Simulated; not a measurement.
**Eu4Bi2O with basis.xc_grid changed**

Computed with a plane-wave PAW code (scalar-relativistic, PAW set soft_2): PBE+U (Eu 7 eV), collinear spin, 420 eV cutoff, k-mesh 10×10×10. These are the settings of the reference run.

Cell:

```
Bi Eu O
1.0
    -2.50758    2.50758    8.72996
     2.50758   -2.50758    8.72996
     2.50758    2.50758   -8.72996
Bi Eu O
2 4 1
Cartesian
  0.0000 0.0000 11.1631
  0.0000 0.0000 6.2968
  2.5076 0.0000 0.0000
  0.0000 2.5076 0.0000
  0.0000 0.0000 14.5595
  0.0000 0.0000 2.9004
  0.0000 0.0000 0.0000
```

The reference run of this cell is solved again as a single point with these keys changed:

| key | reference run | changed run |
| --- | --- | --- |
| basis.xc_grid | not typed | 4 |

Does this change matter?



| quantity | reference run | changed run |
| --- | --- | --- |
| energy, changed less reference (meV an atom) | 0 | 0.0 |
| pressure (GPa) | 0.0 | 0.0 |
| largest force (eV/Å) | 0.00 | 0.00 |
| gap on the mesh (eV) | 0.07 | 0.07 |
| moment of the cell (μB) | 28.00 | 28.00 |

It took 14 iterations.

Caveats: the reference run: bands were filled unevenly over the k points at some point of the run; the reference run: open f or d shells may hold a state above the lowest; a single point, atoms not relaxed again; semilocal functionals make gaps too small and can close them.

Time and hardware: of two timed runs behind this (inputs of 7 atoms), the shorter needed 19 s of wall time and the longer 2.1 min, on 8 threads of AMD EPYC 9R45 (Zen 5). For example: PBE+U cell relaxation, 2.1 min. Launch command: `dft run input.yaml --threads 8 --pin off --max-ram 14336MiB --backend cpu --events-out ev --progress --plain --runs-dir out`. The hosts were shared, so the times are rough. The program was a development build.
